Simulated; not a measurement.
**Ga2O3: La on a Ga site**

Computed with a plane-wave PAW code (scalar-relativistic, PAW set soft_2): PBEsol, no spin polarisation, 420 eV cutoff, k-mesh 2×2×2 shifted by half a step.

The relaxed host crystal (Kohn–Sham gap 2.22 eV):

```cif
data_structure
_symmetry_space_group_name_H-M 'P 1'
_symmetry_Int_Tables_number 1
_cell_length_a 6.3250
_cell_length_b 6.3250
_cell_length_c 5.8105
_cell_angle_alpha 103.298
_cell_angle_beta 103.298
_cell_angle_gamma 27.879
_cell_volume 105.60
loop_
_atom_site_label
_atom_site_type_symbol
_atom_site_fract_x
_atom_site_fract_y
_atom_site_fract_z
_atom_site_occupancy
Ga1 Ga 0.34127 0.34127 0.68542 1
Ga2 Ga 0.65873 0.65873 0.31458 1
Ga3 Ga 0.90948 0.90948 0.20461 1
Ga4 Ga 0.09052 0.09052 0.79539 1
O1 O 0.50377 0.50377 0.74407 1
O2 O 0.49623 0.49623 0.25593 1
O3 O 0.82678 0.82678 0.43723 1
O4 O 0.17322 0.17322 0.56277 1
O5 O 0.16527 0.16527 0.10959 1
O6 O 0.83473 0.83473 0.89041 1
```

Supercell of 40 atoms, rows of the matrix [[0,-1,-1],[-2,1,0],[-2,2,-1]] times the cell vectors; La on a Ga site at (0.341, 0.341, 0.685) in fractions of the cell above. Atoms are relaxed at the host's cell.

How does the lattice relax around the defect, and where do the electrons go?

Distances from the La atom (Å), by shell of the perfect crystal:

```
shell      perfect crystal    relaxed, charge 0
  3 O                 1.95  2.25 (2.23 to 2.27)
  3 O  2.06 (2.02 to 2.08)                 2.43
 2 Ga                 3.05  3.15 (3.14 to 3.15)
 2 Ga                 3.11  3.37 (3.36 to 3.38)
```

```json
{"charge": "0", "gap of the cell on the mesh (eV)": "3.23", "carriers": "none in the bands"}
```

On this mesh the host's own supercell has a gap of 3.17 eV.

Formation energy of the neutral defect: -1.98 eV, taking atoms from and to the elements' standard states (no corrections for gases), so it belongs to those chemical potentials alone.

A negative value doesn't mean that the atoms enter by themselves: with the elements as reservoirs, compounds of them would form first.

Relaxed cell at charge 0:

```
Ga2O3 La_Ga charge 0
1.0
    -4.7583   -1.5237   -5.6478
    -6.1387    4.5710   -0.0036
     1.3804    6.0946   -5.6442
La Ga O
1 15 24
Direct
  0.6186 0.6784 0.6451
  0.9118 0.4122 0.4062
  0.1543 0.1618 0.1653
  0.3940 0.9191 0.9236
  0.6030 0.0844 0.0878
  0.8467 0.8341 0.8408
  0.1042 0.5859 0.5864
  0.3518 0.3285 0.3375
  0.4643 0.7106 0.3169
  0.7197 0.4659 0.0816
  0.9692 0.2165 0.8309
  0.1979 0.9785 0.5831
  0.7939 0.0431 0.4162
  0.0348 0.7830 0.1706
  0.2651 0.5209 0.9353
  0.5260 0.2616 0.6746
  0.4772 0.4552 0.7790
  0.7437 0.2508 0.5062
  0.0115 0.9853 0.2588
  0.2472 0.7393 0.0011
  0.7519 0.2609 0.9940
  0.9896 0.0115 0.7491
  0.2829 0.7482 0.5108
  0.4969 0.5018 0.2378
  0.4075 0.9368 0.1526
  0.6548 0.6941 0.9191
  0.9340 0.4211 0.6415
  0.1587 0.1843 0.3991
  0.8660 0.8260 0.5920
  0.0953 0.5665 0.3467
  0.3411 0.3059 0.1095
  0.5910 0.0560 0.8551
  0.0601 0.5945 0.8235
  0.3230 0.3572 0.5595
  0.5772 0.0887 0.3250
  0.8257 0.8571 0.0667
  0.1774 0.1588 0.9349
  0.3915 0.9663 0.6865
  0.7023 0.6519 0.3742
  0.9380 0.3973 0.1753
```

Caveats: semilocal functionals make gaps too small, which shifts levels too; small supercell, so energies and levels can be off by tenths of an eV; only one start was made, so other minima are possible.

Time and hardware: 4 of the runs behind this (inputs of 10 to 40 atoms) needed 5.8 to 56 s of wall time each, on 8 threads of Arm Neoverse V2. Among them: PBEsol single point (40 atoms), 5.8 s; PBEsol cell relaxation (10 atoms), 15 s; PBEsol relaxation (40 atoms), 56 s. Launch command: `dft run input.yaml --threads 8 --pin off --max-ram 16384MiB --backend cpu --events-out ev --progress --plain --runs-dir out`. The times give a sense of scale, and aren't a controlled comparison. The machines were shared with other jobs. The program was a development build.
